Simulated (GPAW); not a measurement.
Runs of GPAW 26.7.0 on CuPd. Symmetry: Cmmm, No. 65, orthorhombic system. Conventional cell: a = 3.035 Å, b = 4.394 Å, c = 4.188 Å, α = 90.00°, β = 90.00°, γ = 90.00°. Pd (site symmetry mmm) has 4 Cu at 2.59 Å and 4 Pd at 2.67 Å as nearest neighbours. Around Cu (site symmetry mmm) lie 4 Pd at 2.59 Å and 4 Cu at 2.67 Å. The cell comes from a database or a generator and needn't be the stable form of this composition.

| task | level | potentials or basis | cell | k mesh | optimizer | fmax | max steps | target pressure | convergence | gap on the mesh (eV) | pressure (GPa) |
| --- | --- | --- | --- | --- | --- | --- | --- | --- | --- | --- | --- |
| relaxation of cell and atoms | PBEsol | PAW data sets generated in the run's folder for this functional, pw | relaxed to 20 GPa | 8 × 8 × 5 | BFGS | 0.02 eV/Å | 60 | 20 GPa | density=1e-05 forces=0.0001 | none | 20.0 |
| band structure | LDA | the program's PAW data sets (release 1.2.1) made for this functional, pw | as given | 9 × 9 × 5 | - | - | - | - | - | - | -13.6 |
| relaxation of cell and atoms | PBEsol | PAW data sets generated in the run's folder for this functional, pw | relaxed | 8 × 8 × 5 | BFGS | 0.02 eV/Å | 60 | - | density=1e-05 forces=0.0001 | none | 0.0 |
| relaxation of cell and atoms | PBEsol | PAW data sets generated in the run's folder for this functional, pw | relaxed to 5 GPa | 8 × 8 × 5 | BFGS | 0.02 eV/Å | 60 | 5 GPa | density=1e-05 forces=0.0001 | none | 5.0 |
| relaxation of cell and atoms | PBEsol | PAW data sets generated in the run's folder for this functional, pw | relaxed to 30 GPa | 8 × 8 × 5 | BFGS | 0.02 eV/Å | 60 | 30 GPa | density=1e-05 forces=0.0001 | none | 30.0 |
| relaxation of cell and atoms | PBEsol | PAW data sets generated in the run's folder for this functional, pw | relaxed to 2 GPa | 8 × 8 × 5 | BFGS | 0.02 eV/Å | 60 | 2 GPa | density=1e-05 forces=0.0001 | none | 2.0 |
| relaxation of cell and atoms | PBEsol | PAW data sets generated in the run's folder for this functional, pw | relaxed to 10 GPa | 8 × 8 × 5 | BFGS | 0.02 eV/Å | 60 | 10 GPa | density=1e-05 forces=0.0001 | none | 10.0 |
| band structure | PBEsol | PAW data sets generated in the run's folder for this functional, pw | as given | 9 × 9 × 5 | - | - | - | - | - | - | (a) |

Alike in all rows: no spin polarisation; cutoff (eV) 600; smearing fermi-dirac 0.05 eV.

Task: Estimate the missing entries.

Result: (a) -7.8.

Caveats: with these Cu and Au data sets, volumes or pressures lay over 1.5 % or 2 GPa off other programs in two to four cells of ten; the real-space grid changes only in steps as the cell moves (some runs).

A k mesh can miss the band edges, and the runs leave out spin-orbit coupling on Pd.

A gap of «none» marks a metal or a gap under the smearing width.

Wall-clock times with 2 atoms in the input: LDA band structure, 22 s on one thread of AMD EPYC 9R45 (Zen 5); PBEsol band structure, 25 s on one thread of AMD EPYC 9R45 (Zen 5); PBEsol cell relaxation (6 runs), 2.6 to 3.2 min each on one thread of Intel Xeon 6975P-C (Granite Rapids). The times give a sense of scale, and aren't a controlled comparison. The hosts were shared with other jobs, which can slow a run.
